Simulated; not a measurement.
# SnAu: tests of the settings

An exercise on one series of results from a longer session: the logs are not shown, and one member is left open.

The COD entry's cell or inner coordinates are ideal or old and differ from later refinements, so a difference from it is no clean test against experiment.

Program: an electronic-structure code. Level of theory: DFT r2SCAN, scalar-relativistic, plane waves, PAW for the base; runs at other levels say so in their headings and inputs. These are calculated values, not measurements.

### The starting structure

The structure is hexagonal, space group P6_3/mmc (No. 194). The conventional cell has a = 4.314 Å, b = 4.314 Å, c = 5.512 Å, α = 90.00°, β = 90.00°, γ = 120.00°. Around Sn (site symmetry -6m2) lie 6 Au at 2.85 Å. Au (site symmetry -3m) is surrounded by 2 Au at 2.76 Å and 6 Sn at 2.85 Å.

Structure file:

```
Sn Au
1.0
     4.31400    0.00000    0.00000
    -2.15700    3.73603    0.00000
     0.00000    0.00000    5.51200
Sn Au
2 2
Direct
  0.33333 0.66667 0.25000
  0.66667 0.33333 0.75000
  0.00000 0.00000 0.00000
  0.00000 0.00000 0.50000
```

The structure comes from the Crystallography Open Database; it is used as listed.

The first run:

The input, input.yaml:

```yaml
crystal:
  lattice:
    - [4.3139984447, 0.0, 0.0]
    - [-2.1569992223, 3.736032245, 0.0]
    - [0.0, 0.0, 5.512]
  atoms:
    - { symbol: Sn, position: [0.3333333333, 0.6666666667, 0.25] }
    - { symbol: Sn, position: [0.6666666667, 0.3333333333, 0.75] }
    - { symbol: Au, position: [0.0, 0.0, 0.0] }
    - { symbol: Au, position: [0.0, 0.0, 0.5] }
basis:
  ecutwfc: 500
kpoints:
  mp_grid: { grid: [6, 6, 4] }
hamiltonian:
  xc: r2scan
scf:
  occupations: { method: gaussian, width: 0.1 }
output:
  forces: true
  stress: true
  eigenvalues: true
```

The run is started by

```sh
$ dft run input.yaml --threads 1 --pin off --max-ram 2560MiB --backend cpu --events-out ev --progress --plain --runs-dir out
```

Among the steps run: A first look at the start; Base run on a denser mesh; Functional set to LDA; Functional: PBE; Functional set to PBEsol; Functional: HSE06.

One of the session's tables, all rows but one given; the rest of the session is left out.

It belongs to the step «The sweep of the functional side by side». 

| functional | pressure (GPa) |
| --- | --- |
| r2SCAN | 3.4 |
| LDA | -1.0 |
| PBE | 6.6 |
| PBEsol | 1.6 |
| HSE06 | ? |

**Question.** Estimate the row for HSE06.

**Answer.** pressure (GPa): 3.3. In the column «pressure (GPa)» it lies between PBEsol (1.6) and r2SCAN (3.4).

Caveats from the session: Warnings in the runs' records: stress exchange threshold loose, stress scf threshold loose, filled band counts differ across k points.

Wall time of the runs with 4 atoms in the input, where recorded: PBEsol single point, 10 s; PBE single point, 11 s; LDA single point, 12 s; r2SCAN single point (2 runs), 13 to 43 s each; HSE06 single point, 2.5 min; r2SCAN single point with spin-orbit coupling, 3.2 min. They ran on one thread of Intel Xeon Platinum 8259CL (Skylake/Cascade Lake) or virtual AMD Turin (Zen 5). The times give a sense of scale, and aren't a controlled comparison. The hosts were shared, and the program was a development build.
